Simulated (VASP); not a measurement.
Runs of VASP 6.6.1 on YSi. The structure is orthorhombic, space group Cmcm (No. 63). Conventional cell: a = 4.287 Å, b = 10.568 Å, c = 3.834 Å, α = 90.00°, β = 90.00°, γ = 90.00°. Y (site symmetry m2m) is surrounded by 7 Si at 2.96 to 3.13 Å. Si (site symmetry m2m) is surrounded by 2 Si at 2.49 Å. The cell is a database's computed one.

| task | level | potentials or basis | cell | k mesh | cutoff (eV) | mesh quality | gap on the mesh (eV) | pressure (GPa) | relaxed volume (Å³/atom) |
| --- | --- | --- | --- | --- | --- | --- | --- | --- | --- |
| relaxation of cell and atoms | LDA | VASP PAW LDA potentials, release 64 (Y_sv, Si) | relaxed | 10 × 10 × 12 | 600 | not flagged | none | 0.0 | (a) |
| relaxation of cell and atoms | PBEsol | VASP PAW PBE potentials, release 64 (Y_sv, Si) | relaxed | 10 × 10 × 12 | 600 | not flagged | none | 0.0 | 21.06 |
| relaxation of cell and atoms | PBEsol | VASP PAW PBE potentials, release 64 (Y_sv, Si) | relaxed | 10 × 10 × 12 | 300 | not flagged | none | 0.0 | (b) |
| relaxation of cell and atoms | PBEsol | VASP PAW PBE potentials, release 64 (Y_sv, Si) | relaxed | 4 × 4 × 4 | 600 | coarse | none | 0.0 | 21.09 |
| relaxation of cell and atoms | RPBE | VASP PAW PBE potentials, release 64 (Y_sv, Si) | relaxed | 10 × 10 × 12 | 600 | not flagged | none | 0.0 | 22.14 |
| relaxation of cell and atoms | PBE | VASP PAW PBE potentials, release 64 (Y_sv, Si) | relaxed | 10 × 10 × 12 | 600 | not flagged | none | 0.0 | 21.68 |
| relaxation of cell and atoms | PBE+D3(BJ) | VASP PAW PBE potentials, release 64 (Y_sv, Si) | relaxed | 10 × 10 × 12 | 600 | not flagged | none | 0.0 | 20.97 |
| relaxation of cell and atoms | PBEsol | VASP PAW PBE potentials, release 64 (Y_sv, Si) | relaxed | 10 × 10 × 12 | 580 | not flagged | none | 0.0 | 21.06 |
| single point | PBEsol | VASP PAW PBE potentials, release 64 (Y_sv, Si) | as given | 10 × 10 × 12 | 520 | not flagged | none | -2.7 | - |

Alike in all rows: no spin polarisation; smearing gaussian 0.1 eV.

Q: Fill in the values left out.

A: (a) 20.59; (b) 21.03.

Caveats: some runs use coarse meshes; the PAW data sets were made with another functional, which shifts forces and pressure a little (some runs); the cutoff is under 1.25 times the usual one of these potentials, so pressure, stress and relaxed cells hold a basis-set (Pulay) error (some runs); pairwise dispersion overbinds metals, which lowers pressure and volume (some runs).

A k mesh can miss the band edges, and the runs leave out spin-orbit coupling on Y.

A gap of «none» marks a metal or a gap under the smearing width.

Wall-clock times with 4 atoms in the input: PBEsol single point, 3.2 min; PBEsol cell relaxation (4 runs), 2.4 to 15 min each; PBE cell relaxation, 15 min; PBE+D3(BJ) cell relaxation, 18 min; RPBE cell relaxation, 19 min; LDA cell relaxation, 21 min. They ran on one MPI rank of Intel Xeon Platinum 8559C (Emerald Rapids). Launch command: `mpirun -np 1 vasp_std > vasp.out`. Each time covers all that its run computed. The hosts were shared, so the times are rough.
